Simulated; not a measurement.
TaSe2 under several functionals and dispersion corrections (calculated)

Starting cell:

```cif
data_structure
_symmetry_space_group_name_H-M 'P6_3/mmc'
_symmetry_Int_Tables_number 194
_cell_length_a 3.4336
_cell_length_b 3.4336
_cell_length_c 12.6830
_cell_angle_alpha 90.000
_cell_angle_beta 90.000
_cell_angle_gamma 120.000
_cell_volume 129.50
loop_
_atom_site_label
_atom_site_type_symbol
_atom_site_symmetry_multiplicity
_atom_site_Wyckoff_symbol
_atom_site_fract_x
_atom_site_fract_y
_atom_site_fract_z
_atom_site_occupancy
Ta1 Ta 2 b 0.00000 0.00000 0.25000 1
Se1 Se 4 f 0.33333 0.66667 0.11739 1
```

Plane waves and PAW, scalar-relativistic (no spin–orbit coupling), 8×8×2 k-mesh. Spin-polarised, with starting moments of only 0.05 μB, left from an earlier run whose moments had collapsed. In the setting of the table the starting cell (space group P6_3/mmc) has 3.434 × 3.434 × 12.683 Å, angles 90.0 / 90.0 / 120.0°. Each functional was followed to zero pressure with shape and atoms relaxed, then fitted over four more volumes within ±4 % of it.

(1) What cell, stiffness and gap does each give?

Results:

(1) 
| functional | V0 (Å³/atom) | cell | B0 (GPa) | B′ from the pressures | gap on the mesh | largest moment in an atom's sphere (μB) | cutoff (eV) |
| --- | --- | --- | --- | --- | --- | --- | --- |
| PBE + D4 | 21.47 | 3.432 × 3.432 × 12.644 Å, angles 90.0 / 90.0 / 120.0° | 34 | – | zero (metallic on this mesh) | none | 420 |
| PBEsol + D3(BJ) | 19.51 | 3.369 × 3.369 × 11.892 Å, angles 90.0 / 90.0 / 120.0° | 66 | – | zero (metallic on this mesh) | none | 420 |

The volumes span 10.1 %, from PBEsol + D3(BJ) to PBE + D4; the larger cell is the softer one (34 against 66 GPa). All end without moments, so cell, stiffness and gap are those of the non-magnetic state; with so small a start a magnetic state isn't ruled out. B′ is left blank where a third-order fit to these five points leaves it in doubt. Of 3 runs of this kind 1 is left out: 1 is in doubt (a loose fit, a gap or moment that comes and goes along the fit, no cell at zero pressure, a state that may not be the lowest or a known fault).

Points behind the fit for PBE + D4:

| V (Å³/atom) | E − Emin (meV/atom) | P (GPa) |
| --- | --- | --- |
| 20.637 | 3.95 | 1.63 |
| 21.067 | 0.88 | 0.70 |
| 21.497 | 0.00 | 0.00 |
| 21.927 | 0.98 | -0.66 |
| 22.357 | 3.43 | -1.14 |

Timing: 14 of the runs behind this (inputs of 6 atoms) needed 6.2 to 28 s of wall time each (median 20 s), on 4 threads of Arm Neoverse V2. Of these: PBE single point, 7.9 s; PBE fixed-volume relaxation, 15 s. Launch command: `dft run input.yaml --threads 4 --pin off --max-ram 8192MiB --backend cpu --events-out ev --progress --plain --runs-dir out`. The times give a sense of scale, and aren't a controlled comparison. The hosts were shared, and the program was a development build.
